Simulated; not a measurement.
Runs of the program on YN. Symmetry: F-43m, No. 216, cubic system. Conventional cell: a = 5.296 Å, b = 5.296 Å, c = 5.296 Å, α = 90.00°, β = 90.00°, γ = 90.00°. Y (site symmetry -43m) has 4 N at 2.29 Å as nearest neighbours. Around N (site symmetry -43m) lie 4 Y at 2.29 Å. The cell comes from a database or a generator and needn't be the stable form of this composition.

```csv
share of exact exchange,gap on the mesh (eV),pressure (GPa)
0.3,3.47,(b)
0.05,2.43,-1.4
0.15,2.83,-2.1
0.25,3.25,(a)
0.4,3.91,(d)
0.1,2.63,(c)
0.2,3.04,-2.4
0.5,4.37,-4.3
```

Alike in all rows: task single point; level HSE06 form with a typed share of exact exchange; potentials or basis built-in PAW; no spin polarisation; cell as given; k mesh 5 × 5 × 5; cutoff (eV) 420; smearing fermi-dirac 0.05 eV.

**Question.** Estimate the missing entries.

**Answer.** (a) -2.8; (b) -3.1; (c) -1.8; (d) -3.7.

Caveats: odd divisions of the mesh miss points on the zone boundary, where band edges often lie, so the gap on the mesh can be too wide; the PAW data sets come from PBE, with cores solved anew for the run's functional, which leaves a small shift of forces and pressure; the thresholds are loose for stress.

A k mesh can miss the band edges, and the runs leave out spin-orbit coupling on Y.

Run times: 8 timed runs behind this (inputs of 2 atoms) took 16 to 23 s of wall time each (median 16 s), on 2 threads of Intel Xeon at 2.7 GHz. Launch command: `dft run input.yaml --threads 2 --pin off --max-ram 5632MiB --backend cpu --events-out ev --progress --plain --runs-dir out`. The hosts were shared, so the times are rough. The program was a development build.
